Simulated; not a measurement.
# CaZn: what symmetry allows forces and stress to be

```
CELL_PARAMETERS angstrom
0.00000 3.08872 3.08872
3.08872 0.00000 3.08872
3.08872 3.08872 0.00000
ATOMIC_POSITIONS crystal
Ca 0.96358 0.03642 0.03642
Zn 0.50000 0.50000 0.50000
```

Computed with an electronic-structure code, DFT PBE, scalar-relativistic, plane waves, PAW.

Cutoff 420 eV; k points 10×10×10 on the computed 2-atom cell (Γ-centred); Gaussian smearing, width 0.10 eV; no spin polarisation.

This distorted cell has space group I4mm, with 8 operations.

Task: Without a calculation: in which directions can each atom feel a force?

Result: A force must be left unchanged by every operation that keeps its atom in place, so it lies in the space that those operations leave fixed. Atoms that the group maps onto each other feel forces of one size.
```json
{"atom": "Ca1", "site symmetry": "4mm", "operations at the site": "8", "equivalent to atom": "1", "allowed force (Cartesian)": "along (1.00, 0.00, 0.00)"}
{"atom": "Zn2", "site symmetry": "4mm", "operations at the site": "8", "equivalent to atom": "2", "allowed force (Cartesian)": "along (1.00, 0.00, 0.00)"}
```

That leaves 2 independent force components of 6, tied by 1 condition that the forces sum to zero, so 1 remains. A relaxation in this cell that keeps the symmetry moves the atoms in these directions alone.

Task: And the stress tensor?

Result: It must be invariant under the point group, which leaves 2 independent components: yz, xz, xy vanish; yy = zz.

Task: Do the computed values obey this?

Result: Yes. Forces (eV/Å):
```
Ca1 -0.549  0.000  0.000
Zn2  0.549  0.000  0.000
```

Stress (GPa, compression positive, xx yy zz yz xz xy): 1.27 -0.41 -0.41 0.00 0.00 0.00. The program imposes the same operations on density, forces and stress, so this confirms the analysis and is no independent test of the calculation.

Cost: the PBE single point behind this (2 atoms in its input) took 10 s on one thread (processor not recorded). The command was `dft run input.yaml --threads 1 --pin off --max-ram 1331MiB --backend cpu --events-out ev --progress --plain --runs-dir out`. The program was a development build.
